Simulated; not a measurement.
SiRu: the effect of functional

The system is SiRu.

```xyz
2
Lattice="2.8966 0.0000 0.0000 0.0000 2.8966 0.0000 0.0000 0.0000 2.8966" Properties=species:S:1:pos:R:3 pbc="T T T"
Ru    0.0000    0.0000    0.0000
Si    1.4483    1.4483    1.4483
```

The cell comes from a database or a generator and needn't be the stable form of this composition.

The cell isn't the ideal one: volume scaled by 0.98.

Alike in all runs:

```yaml
Program: an electronic-structure code
Task: single point
Potentials_or_basis: all-electron LAPW, scalar-relativistic
Cutoff: 254 eV (chosen from the basis error)
Basis_error_allowed: 0.001 eV/atom
k_mesh: 9 × 9 × 9
Occupations: fermi-dirac, width 0.05 eV
Spin: no spin polarisation
```

Problem. One run gave: pressure -0.6 GPa. Which functional did it use?
A. LDA
B. PBEsol
C. r2SCAN

Solution. A.

| functional | pressure (GPa) |
| --- | --- |
| LDA | -0.6 |
| PBEsol | 4.3 |
| r2SCAN | 5.5 |

Runs at the PBE level aren't shown here.

Time and hardware: 3 timed runs behind this (inputs of 2 atoms) took 15 to 19 s of wall time each, on one thread of Intel Xeon at 2.5 GHz (Skylake/Cascade Lake). The hosts were shared, and the program was a development build.
